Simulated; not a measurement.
Input and command of a calculation (plane waves; scalar-relativistic PAW potentials unless the input names others):

```yaml
crystal:
  lattice:
    - [0.0, 2.73125, 2.73125]
    - [2.73125, 0.0, 2.73125]
    - [2.73125, 2.73125, 0.0]
  atoms:
    - { symbol: Ca, position: [0.0342645309, 0.0106270023, 0.0685382151] }
    - { symbol: F, position: [0.25, 0.25, 0.25] }
    - { symbol: F, position: [0.75, 0.75, 0.75] }
basis:
  ecutwfc: 420
kpoints:
  mp_grid: { grid: [8, 8, 8] }
hamiltonian:
  xc: pbe
scf:
  occupations: { method: gaussian, width: 5.0 }
  max_iter: 60
output:
  forces: true
  eigenvalues: true
  stress: true
```

```bash
dft run input.yaml --threads 1 --pin off --max-ram 1331MiB --backend cpu --events-out ev --progress --plain --runs-dir out
```

Abridged log:
```
band count auto-derived: 28 (N_el = 24.0; filled up to band 12; 16 by the electrons, moments and atoms)
Pseudopotentials: kind: paw
Pseudopotential: Ca, paw, valence charge 10, recommended cutoff 420 eV (normal)
Pseudopotential: F, paw, valence charge 7, recommended cutoff 420 eV (normal)
Functional definition: PBE
Crystal: 3 atoms, lattice volume = 40.749 Å³
Basis set: ecut = 420 eV, 821 PW (Γ), exchange–correlation on 54×54×54 points (8 copies of the dense FFT grid, shifted against one another)
Bands: 28, of which v1, the nominal top of the filled ones, is band 12 counted from 1 (11 counted from 0)
Symmetry: 1 space group operations
Space group: P1 (ITA 1), of the structure as read, at distance tolerance 3.4e-5 Å
k-points: 260 of 512 (time reversal used)
Initial density: superposition of atomic densities (neutral atoms: chi_scale 0, normalization atom), corrected by the library's trained network
Initial wavefunctions: pseudopotential atomic-orbital guess
Functional: x = pbe(κ = 0.804, μ = 0.21951497), c = pbe(β = 0.06672455)
SCF iter   1: F=—  HF=-3441.505623 eV  |F-HF|=—  |Δ(HF+E_count)|=         —  Δρ=5.18e-2  dr2=1.37e0  ethr=1.77e-3  ⟨swp⟩=6.9  Hψ=41972  notcnv=0
SCF iter   2: F=—  HF=-3441.389978 eV  |F-HF|=—  |Δ(HF+E_count)|=   1.16e-1  Δρ=5.58e-2  dr2=8.10e-1  ethr=1.77e-3  ⟨swp⟩=2.0  Hψ=12554  notcnv=0
SCF iter   3: F=—  HF=-3441.168376 eV  |F-HF|=—  |Δ(HF+E_count)|=   2.22e-1  Δρ=7.80e-3  dr2=1.17e-2  ethr=1.77e-3  ⟨swp⟩=3.0  Hψ=10159  notcnv=0
SCF iter   4: F=—  HF=-3441.172197 eV  |F-HF|=—  |Δ(HF+E_count)|=   3.82e-3  Δρ=1.98e-3  dr2=2.05e-3  ethr=4.88e-5  ⟨swp⟩=3.0  Hψ=13176  notcnv=0
SCF iter   5: F=—  HF=-3441.172937 eV  |F-HF|=—  |Δ(HF+E_count)|=   7.40e-4  Δρ=2.12e-3  dr2=1.52e-3  ethr=8.54e-6  ⟨swp⟩=2.1  Hψ=9517  notcnv=0
SCF iter   6: F=—  HF=-3441.172646 eV  |F-HF|=—  |Δ(HF+E_count)|=   2.91e-4  Δρ=3.47e-4  dr2=3.35e-5  ethr=6.33e-6  ⟨swp⟩=1.0  Hψ=7280  notcnv=0
SCF iter   7: F=—  HF=-3441.172591 eV  |F-HF|=—  |Δ(HF+E_count)|=   5.49e-5  Δρ=7.67e-5  dr2=3.42e-6  ethr=1.40e-7  ⟨swp⟩=2.5  Hψ=11984  notcnv=0
SCF iter   8: F=—  HF=-3441.172592 eV  |F-HF|=—  |Δ(HF+E_count)|=   3.08e-7  Δρ=2.52e-5  dr2=3.27e-7  ethr=1.42e-8  ⟨swp⟩=2.0  Hψ=7747  notcnv=0
SCF iter   9: F=-3441.172592 eV  HF=-3441.172592 eV  |F-HF|=3.29e-9  |Δ(HF+E_count)|=   4.11e-8  Δρ=3.82e-6  dr2=4.60e-9  ethr=4.17e-10  ⟨swp⟩=6.1  Hψ=30881  notcnv=0
SCF 1 converged in 9 iterations: F = -3441.172592 eV  dr2 = 4.60e-9
SCF converged after 9 iterations
Free energy (F): -3441.172592 eV
Harris-Foulkes:  -3441.172592 eV  (|F-HF|=3.29e-9)
Internal energy: -3433.816362 eV  (E = F + TS)
E sigma→0 (E₀):  -3437.494477 eV
Entropy (-TS):   -7.356229 eV (-2452.076 meV/atom)
Fermi energy:    7.505221 eV
--- Forces (eV/Å), atoms counted from 1 ---
  atom   1  Ca    -1.76241545    -2.01063073    -1.15714415
  atom   2  F      1.37194478     1.39785524     1.40545101
  atom   3  F      0.39052221     0.61283081    -0.24826543
--- Stress (GPa, compression-positive) ---
       20.108100       5.397318       3.101176
        5.397318      18.545816       3.537313
        3.101176       3.537313      22.099700
  P = ⅓ Tr σ = 20.2512 GPa (202.512 kbar)
```

Task: What should be changed?

Result: The fault is a smearing of electronvolts (scf.occupations: {"method": "gaussian", "width": 0.02} → {"method": "gaussian", "width": 5.0}, the first being the value of the sound run). Setting it back cures it. The run converged all the same, with an energy at zero smearing 642 meV/atom above the reference's, pressure 20.25 GPa, largest force 2.913 eV/Å, gap on the mesh 7.69 eV, so convergence alone doesn't show that an input is right. A reference run from the same start on usual settings converged with pressure 8.40 GPa, largest force 2.485 eV/Å, gap on the mesh 7.17 eV.

Timing: of two timed runs behind this (inputs of 3 atoms), the shorter needed 27 s of wall time and the longer 46 s, on one thread (processor not recorded). For example: PBE single point, 27 s. The program was a development build.
